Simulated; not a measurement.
A (100) slab of CuO (C2/c (No. 15)), 7 planes, outer planes CuO2 (top) and CuO2 (bottom), with 15 atoms (Cu7O8) in a surface cell of A = 15.190 Å², as cut from the bulk:

```xyz
15
Lattice="2.9486 0.0000 0.0000 0.0035 5.1516 0.0000 0.0000 0.0000 23.8470" Properties=species:S:1:pos:R:3 pbc="T T T"
O     2.9410    1.2859    7.5000
Cu    1.4701    5.1496    7.5007
O     2.9442    3.8617    7.5014
Cu    2.9387    2.5728    8.9750
O     2.9332    1.2839   10.4485
Cu    1.4623    5.1476   10.4492
O     2.9364    3.8597   10.4500
Cu    2.9309    2.5708   11.9235
O     2.9254    1.2819   13.3970
Cu    1.4545    5.1456   13.3978
O     2.9286    3.8577   13.3985
Cu    2.9231    2.5688   14.8720
O     2.9176    1.2800   16.3456
Cu    1.4467    5.1436   16.3463
O     2.9209    3.8557   16.3470
```

Level of theory: DFT PBE, scalar-relativistic, plane waves, PAW. Settings: cutoff 420 eV, Γ-centred mesh 12×7×1 on the computed 15-atom cell, Gaussian smearing of 0.10 eV; no spin polarisation.

The relaxed slab holds 7 formula units of CuO and 1 further O. Against those formula units in the bulk and the further O in its standard state it lies 0.343 eV higher. The formation energy of CuO from the standard states is -1.140 eV a formula unit (uncorrected, no zero-point or thermal terms).

Question: Over what range can the chemical potential of O vary, and what is the surface energy at both ends?

Answer: In contact with the bulk, μ(O) + μ(Cu) is fixed. With Δμ counted from the standard states, Δμ(O) ≤ 0 keeps elemental O from forming, and Δμ(Cu) ≤ 0 requires Δμ(O) ≥ ΔH = -1.140 eV. Other compounds of O and Cu can narrow this range. Then γ, the mean of both faces, = [0.343 eV − 1.00·Δμ(O)]/(2A). At the O-rich end (Δμ = 0): 0.343/(2 × 15.190) × 16.02 = 0.18 J/m². At the O-poor end: (0.343 + 1.140)/(2 × 15.190) × 16.02 = 0.78 J/m².

Question: How does its energy depend on growth conditions?

Answer: It carries an excess of O, so its energy falls by 0.53 J/m² for each eV that μ(O) rises: O-rich conditions lower it; whether it appears depends on the other terminations.

Spin polarisation was left out, and a magnetic state may lie lower.

The surface energy stays positive over the whole allowed range, but at the O-rich end it is only 0.18 J/m², low for an oxide face. The bonding in the slab as cut suggests why: Cu in the outer planes keeps its four O neighbours in a square-planar arrangement, while each outer O loses just one of its four Cu neighbours. The price is electronic. With all O counted as oxide, the extra O takes the slab beyond Cu(II), leaving holes that probably sit in hybridised O 2p–Cu 3d states. A high chemical potential of O offsets this cost.

The coordinates also show a nearly tetragonal, PtS-like lattice, whereas real CuO is clearly monoclinic. The likely cause is the suppressed local moment of the d⁹ Cu ion, together with the too delocalised 3d states of PBE. The formation energy is also weaker than experiment, so the O-poor limit probably lies too close to the O-rich one. The surface energies therefore describe an idealised lattice rather than real tenorite.

Run times: 6 of the runs behind this needed 5.4 s to 11 min of wall time each (median 56 s), on 1 to 2 threads of various Intel Xeon processors (where recorded). Among them: PBE single point (2 runs, 4 to 15 atoms), 46 to 67 s each on 2 threads; PBE relaxation (15 atoms), 5.1 min on 2 threads; PBE cell relaxation (4 atoms), 11 min on one thread. Launch command of the longest: `dft run input.yaml --threads 1 --pin off --max-ram 2560MiB --backend cpu --events-out ev --progress --plain --runs-dir out`. This isn't a like-for-like benchmark. Some hosts were shared, so the times are rough. The program was a development build.
